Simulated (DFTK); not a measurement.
**SiC (Moissanite 3C): single point with PBEsol**

**What was measured.**

“Insight into the structural, elastic and electronic properties of a new orthorhombic 6O-SiC polytype”, 2020, pmc:7200658 quotes, for a bulk crystal of SiC: band gap 2.4 eV (indirect).

Crystal: SiC (Moissanite 3C).

```
Si C
1.0
     0.00000    2.17900    2.17900
     2.17900    0.00000    2.17900
     2.17900    2.17900    0.00000
Si C
1 1
Direct
  0.00000 0.00000 0.00000
  0.75000 0.75000 0.75000
```

```
Program             : DFTK 0.8.2
Task                : single point
Functional          : PBEsol
Potentials or basis : SG15 1.2 (PBE)
Cutoff              : 1225 eV
k mesh              : 10 × 10 × 10
Occupations         : fermi-dirac, width 0.05 eV
Spin                : no spin polarisation
```

```yaml
Pressure: 2.7 GPa
Band_gap_on_the_k_mesh: 1.23 eV, indirect (least direct gap 4.41 eV)
```

Levels at points of the mesh, in eV from the valence-band top:
| k point | band 1 | band 2 | band 3 | band 4 | band 5 | band 6 | band 7 | band 8 | band 9 |
| --- | --- | --- | --- | --- | --- | --- | --- | --- | --- |
| (0.00, 0.00, 0.00) | -15.42 | 0.00 | 0.00 | 0.00 | 6.16 | 7.30 | 7.30 | 7.30 | 14.40 |
| (-0.50, 0.00, 0.00) | -11.82 | -8.58 | -1.04 | -1.04 | 5.37 | 7.17 | 7.17 | 9.90 | 15.99 |
| (-0.50, -0.50, 0.00) | -10.36 | -7.81 | -3.18 | -3.18 | 1.23 | 4.20 | 13.96 | 13.96 | 14.66 |

It took 72 s on 1 thread of AMD EPYC 9R45 96-Core Processor (Zen 5), with other jobs on the host, peak memory 1.7 GiB.

A measured gap of SiC is 2.4 eV (indirect; quoted in “Insight into the structural, elastic and electronic properties of a new orthorhombic 6O-SiC polytype”, 2020, pmc:7200658); the calculated 1.23 eV misses it by -1.17 eV. The value is that of PBEsol on a finite k mesh, which can miss the band edges, without temperature or zero-point motion. Semilocal functionals fall short of measured gaps as a rule.

Caveat: the potentials were made for another functional, which shifts forces and pressure.
